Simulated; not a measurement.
Property card for BW

These are results of DFT PBE, scalar-relativistic, plane waves, PAW, not measurements.

Cutoff 420 eV; k points 16×16×16 on the computed 8-atom cell (Γ-centred); Gaussian smearing, width 0.10 eV; no spin polarisation.

The structure is relaxed at this level of theory with its symmetry kept. Whether it is the stable form of this composition wasn't checked.

```
B W
1.0
    -1.57123    1.57123    8.49409
     1.57123   -1.57123    8.49409
     1.57123    1.57123   -8.49409
B W
4 4
Direct
  0.34389 0.34389 0.00000
  0.09389 0.59389 0.50000
  0.40611 0.90611 0.50000
  0.65611 0.65611 0.00000
  0.19688 0.19688 0.00000
  0.94688 0.44688 0.50000
  0.55312 0.05312 0.50000
  0.80312 0.80312 0.00000
```

(1) Formation energy from the elements' standard states (uncorrected)?

(2) Density of states at the Fermi level?

(3) Löwdin character within 0.5 eV of the Fermi level?

(4) Bulk modulus?

(5) Its pressure derivative?

(6) Bader charges (e)?

Spin-orbit coupling is left out, which matters for the bands of heavy elements.

## Answers

(1) -0.373 eV/atom.

(2) 2.45 states/eV per cell.

(3) W 5d 83 %, B 2p 13 %.

(4) 341 GPa.

(5) 4.2.

(6) B (4 in the cell) -0.76, W (4 in the cell) 0.76.

Cost: 9 runs of about 38 core-minutes in all, on Arm Neoverse V2 (shared hosts).